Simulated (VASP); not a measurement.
Runs of VASP 6.6.1 on EuAl4Si2Rh. It takes space group P4/mmm (No. 123, tetragonal). The conventional cell has a = 4.176 Å, b = 4.176 Å, c = 8.289 Å, α = 90.00°, β = 90.00°, γ = 90.00°. Eu (site symmetry 4/mmm) has 8 Si at 3.18 Å and 8 Al at 3.45 Å as nearest neighbours. Around Al (site symmetry 2mm) lie 2 Rh at 2.51 Å and 2 Si at 2.61 Å and 1 Al at 2.79 Å. Around Si (site symmetry 4mm) lie 1 Si at 2.36 Å and 4 Al at 2.61 Å. Around Rh (site symmetry 4/mmm) lie 8 Al at 2.51 Å. 

```csv
level,potentials or basis,U,k mesh,cutoff (eV),gap on the mesh (eV),pressure (GPa),moment (μB),largest force (eV/Å)
PBEsol+U,"VASP PAW PBE potentials, release 64 (Eu, Al, Si, Rh_pv)",Eu f U = 6.0 eV,6 × 6 × 3,600,none,-1.3,7.00,0.01
r2SCAN,"VASP PAW PBE potentials, release 64 (Eu, Al, Si, Rh_pv)",-,6 × 6 × 3,520,none,(a),6.80,0.08
PBEsol+U,"VASP PAW PBE potentials, release 64 (Eu, Al, Si, Rh_pv)",Eu f U = 6.0 eV,8 × 8 × 4,520,none,-1.4,7.02,0.02
PBEsol+U,"VASP PAW PBE potentials, release 64 (Eu, Al, Si, Rh_pv)",Eu f U = 6.0 eV,6 × 6 × 3,700,none,-1.3,7.00,0.01
PBE+U,"VASP PAW PBE potentials, release 64 (Eu, Al, Si, Rh_pv)",Eu f U = 6.0 eV,6 × 6 × 3,520,none,(b),7.00,0.09
PBEsol+U,"VASP PAW PBE potentials, release 64 (Eu, Al, Si, Rh)",Eu f U = 6.0 eV,6 × 6 × 3,500,none,-1.3,7.00,0.02
```

Alike in all rows: task electric field gradients; spin collinear, ferromagnetic start; cell as given; smearing fermi-dirac 0.02 eV.

Problem. Estimate the missing entries.

Solution. (a) -1.2; (b) 1.4.

Caveats: spin-orbit coupling is left out, which moves the levels of the heavy elements; the PAW data sets were made with another functional, which shifts forces and pressure a little (some runs); without U or exact exchange the f levels are misplaced, which can shift volumes (some runs).

A k mesh can miss the band edges, and the runs leave out spin-orbit coupling on Eu, Rh.

A gap of «none» marks a metal or a gap under the smearing width.

Not every run made on this cell is shown here.

Timing: 6 timed runs behind this (inputs of 8 atoms) took 2.4 to 9.6 min of wall time each (median 4.4 min), on one MPI rank of Intel Xeon 6975P-C (Granite Rapids). Launch command: `mpirun -np 1 vasp_std > vasp.out`. The hosts were shared with other jobs.
